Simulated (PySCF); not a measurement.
**CHF3 (trifluoromethane) at 4 levels**

Aim: a comparison of 4 runs (HF/3-21G, TPSS/def2-SVPD, wB97M-V/def2-SVPD, SCS-MP2/def2-SVPD) of CHF3 (trifluoromethane). Input form: a Python script.

Program for the calculation: PySCF 2.14.0.

1 further run of the same task is left out (set aside as unsound or not needed).

**What is known from experiment.**

Trifluoromethane (CHF₃), free molecule: measured properties

The values refer to the CHF₃ molecule in the gas, except for one set of distances and angles taken in the dense fluid. The rotational constant perpendicular to the symmetry axis is 10348.74 MHz, from a compilation of rotational spectroscopy [11]. Reference works give the electric dipole moment as 1.651 D [10], 1.65 D [9] and 5.51 × 10⁻³⁰ C m [8], which are the same value within rounding.

For the geometry, an earlier gas-phase electron diffraction experiment, quoted in a later paper, gave C–F = 1.3284 ± 0.0031 Å, H–C = 1.091 ± 0.014 Å and an F–C–F angle of 108.58 ± 0.44° [6]. A compiled value of that angle is 108.6° [7].

The later paper itself combined neutron and hard X-ray diffraction on the fluid around its critical point, at tens of bar and between about 25 and 60 °C. It found C–F = 1.327 Å and H–C = 1.088 Å, with nonbonded distances of 2.153 Å for F···F and 1.995 Å for H···F [6]. Both bond lengths agree with the electron diffraction results within the uncertainties of the latter. The angles in the fluid, F–C–F = 108.4° and H–C–F = 111.0°, were not refined directly but derived from the maxima of the distance distributions [6]. The H–C–F angle is about half a degree wider than exact threefold symmetry would allow with that F–C–F angle, so the two are better not imposed together on a rigid model.

The compiled first ionisation energy is 13.86 eV [1]. X-ray photoelectron spectroscopy of the free molecule gives core-level binding energies of 299.1 ± 0.2 eV for C 1s, from work of 1970, and 694.1 ± 0.2 eV for F 1s [5]. The mean static polarisability, obtained from the dielectric constant, is 3.97 × 10⁻⁴⁰ C² m² J⁻¹ [8]; it includes the vibrational (atomic) contribution and is therefore larger than a purely electronic polarisability.

Two compiled standard enthalpies of formation of the gas, −697.51 kJ/mol [2] and −695.4 kJ/mol [4], differ by 2.1 kJ/mol. The CF₃ deformation ν₃ is listed at 697 cm⁻¹ [12], an old value but close to the modern one of roughly 700 cm⁻¹.

The remaining values are doubtful. An older compiled heat of formation, −164.5 kcal/mol [3], is some 7 to 9 kJ/mol less negative than the two above. The atomisation enthalpy from the same work, 444.6 kcal/mol [3], is tied to that heat of formation and is therefore likely to be about 2 kcal/mol too small. Zero-point energy, roughly 16 kcal/mol in this molecule, also lowers the atomisation enthalpy relative to a static electronic calculation. The C–F stretching mode ν₂ is listed at 1117 cm⁻¹ [12], an old value well below the modern one of roughly 1140 cm⁻¹, and is a poor reference for a computed frequency.

Sources

[1] a printed reference work, on gas-phase proton affinities and ionisation energies
[2] a printed reference work, on standard thermodynamic data of inorganic and organic substances
[3] a printed reference work, on atomization energies and formation heats of organic molecules
[4] a printed reference work, on standard thermodynamic properties of carbon compounds
[5] a printed reference work, on core-level binding energies of small gas molecules
[6] "The structure of fluid trifluoromethane and methylfluoride" (2000, arXiv:cond-mat/0006157)
[7] a printed reference work, on bond angles and electron pair repulsion in molecules
[8] a printed reference work, on molecular polarisabilities and hyperpolarisabilities of small molecules
[9] a printed reference work, on gas-phase electric dipole moments of small molecules
[10] a printed reference work, on electric dipole moments of small molecules
[11] a printed reference work, on rotational energy levels of symmetric rotor molecules
[12] a printed reference work, on photoelectron spectra of fluoromethanes and halogenated ethane

This is context; the session makes no direct comparison.

## 1. The molecule

The species is CHF3 (5 atoms), meant as a singlet with charge 0. As SMILES, `FC(F)F`. Geometry: relaxed at GFN2-xTB.

Bond lengths: F1–C2 1.328 Å, C2–F3 1.328 Å, C2–F4 1.328 Å, C2–H5 1.104 Å. Angles: F1–C2–F3 108.4°, F1–C2–F4 108.4°, F3–C2–F4 108.4°, F1–C2–H5 110.5°, F3–C2–H5 110.5°, F4–C2–H5 110.5°.

## 2. The energy at HF/3-21G (run 1)

start.xyz reads:

```xyz
5

F     -0.667670    -0.332390     1.075060
C      0.018950     0.054610     0.006800
F      1.042420    -0.774930    -0.157420
F     -0.771270    -0.038770    -1.056390
H      0.377570     1.091490     0.131950
```

job.py reads:

```python
# FC(F)F
from pyscf import gto, scf

mol = gto.Mole()
mol.atom = 'start.xyz'
mol.basis = '3-21g'
mol.max_memory = 1860
mol.verbose = 4
mol.build()

mf = scf.RHF(mol)
mf.conv_tol = 1e-10
mf.kernel()
if not mf.converged:
    mf = mf.newton().run(mf.mo_coeff, mf.mo_occ)

energy = mf.e_tot
print('E = %.10f Eh' % energy)
```

Command:

```bash
OMP_NUM_THREADS=1 python job.py
```

The log of the run:

```text
PySCF version 2.14.0

[... 57 lines left out ...]
converged SCF energy = -334.949832981537
E = -334.9498329815 Eh
```

Wall time 1.3 s (1 thread of Intel Xeon at 2.70GHz, shared host); peak memory 0.1 GiB.

## 3. A single-point energy at TPSS/def2-SVPD (run 2)

job.py reads:

```python
from pyscf import gto, dft

mol = gto.Mole()
mol.atom = '''
F     -0.667670    -0.332390     1.075060
C      0.018950     0.054610     0.006800
F      1.042420    -0.774930    -0.157420
F     -0.771270    -0.038770    -1.056390
H      0.377570     1.091490     0.131950
'''
mol.basis = 'def2-svpd'
mol.max_memory = 1860
mol.charge = 0
mol.verbose = 3
mol.build()

mf = dft.RKS(mol, xc='tpss')
mf.conv_tol = 1e-10
mf.grids.level = 5
mf.kernel()
if not mf.converged:
    mf = mf.newton().run(mf.mo_coeff, mf.mo_occ)

e_tot = mf.e_tot
print('E = %.10f Eh' % e_tot)
```

Command:

```bash
OMP_NUM_THREADS=1 python job.py
```

The log of the run:

```text
converged SCF energy = -338.030269669645
E = -338.0302696696 Eh
```

Wall time 40 s (1 thread of Intel Xeon at 2.70GHz, shared host); peak memory 0.51 GiB.

## 4. The energy at wB97M-V/def2-SVPD (run 3)

job.py reads:

```python
# FC(F)F
from pyscf import gto, dft

mol = gto.Mole()
mol.atom = '''
F     -0.667670    -0.332390     1.075060
C      0.018950     0.054610     0.006800
F      1.042420    -0.774930    -0.157420
F     -0.771270    -0.038770    -1.056390
H      0.377570     1.091490     0.131950
'''
mol.verbose = 3
mol.max_memory = 1860
mol.basis = 'def2-svpd'
mol.charge = 0
mol.build()

calc0 = dft.RKS(mol, xc='wb97m-v')
calc0.conv_tol = 1e-10
calc0.nlcgrids.level = 1
calc0.grids.level = 5
calc0.kernel()
if not calc0.converged:
    calc0 = calc0.newton().run(calc0.mo_coeff, calc0.mo_occ)

e_final = calc0.e_tot
print('Final energy', e_final)
```

Command:

```bash
OMP_NUM_THREADS=1 python job.py
```

The log of the run:

```text
converged SCF energy = -337.917116174388
Final energy -337.91711617438847
```

It took 89 s on 1 thread of Intel Xeon at 2.70GHz, shared host; peak memory 0.53 GiB.

## 5. A single-point energy at SCS-MP2/def2-SVPD (run 4)

calc.py reads:

```python
from pyscf import gto, scf, mp

mol = gto.M(
    atom=[
    ('F', (-0.667670, -0.332390, 1.075060)),
    ('C', (0.018950, 0.054610, 0.006800)),
    ('F', (1.042420, -0.774930, -0.157420)),
    ('F', (-0.771270, -0.038770, -1.056390)),
    ('H', (0.377570, 1.091490, 0.131950)),
],
    basis='def2-svpd',
    spin=0,
    verbose=3,
    max_memory=1860,
    charge=0,
)

myscf = scf.RHF(mol)
myscf.conv_tol = 1e-10
myscf.kernel()
if not myscf.converged:
    myscf = myscf.newton().run(myscf.mo_coeff, myscf.mo_occ)

pt = mp.MP2(myscf, frozen=4).run()
energy = myscf.e_tot + 1.2 * pt.e_corr_os + pt.e_corr_ss / 3
print('Final energy', energy)
```

Command:

```bash
OMP_NUM_THREADS=1 python calc.py
```

The log of the run:

```text
converged SCF energy = -336.522931352926
E(RMP2) = -337.239297823015  E_corr = -0.716366470089922
E(SCS-RMP2) = -337.212364107143  E_corr = -0.689432754217585
Final energy -337.2123641071431
```

Run time: 2.9 s. Hardware: 1 thread of Intel Xeon at 2.70GHz, shared host; peak memory 0.25 GiB.

## 6. The series

```
run              level  integration grid  nlc grid  energy (Eh)  dipole moment (D) of the reference  HOMO energy (eV)  LUMO energy (eV)  wall time
  1           HF/3-21G                 –         –  -334.949833                                2.01            -15.83              7.56      1.3 s
  2     TPSS/def2-SVPD                 5         –  -338.030270                                1.53             -9.76              0.31       40 s
  3  wB97M-V/def2-SVPD                 5         1  -337.917116                                1.62            -13.98              1.62       89 s
  4  SCS-MP2/def2-SVPD                 –         –  -337.212364                                1.85            -16.35              2.55      2.9 s
```

## 7. What came out

```
                                          quantity          value
                               run 4: total energy  -337.21236 Eh
       run 4: dipole moment (Hartree–Fock density)         1.85 D
        run 4: HOMO energy (Hartree–Fock orbitals)      -16.35 eV
        run 4: LUMO energy (Hartree–Fock orbitals)        2.55 eV
      run 4: HOMO–LUMO gap (Hartree–Fock orbitals)       18.90 eV
run 4: correlation energy (4 core orbitals frozen)     -689.4 mEh
```

**Reading.** Over runs 1, 2, 3 the dipole moment (its size) runs from 1.53 D (TPSS/def2-SVPD) to 2.01 D (HF/3-21G). The two ends differ in method and basis. Over runs 1, 2, 3 the HOMO–LUMO gap runs from 10.07 eV (TPSS/def2-SVPD) to 23.40 eV (HF/3-21G). Totals of different functionals can't be ranked against each other. All runs together took 2.2 min, the longest 89 s.
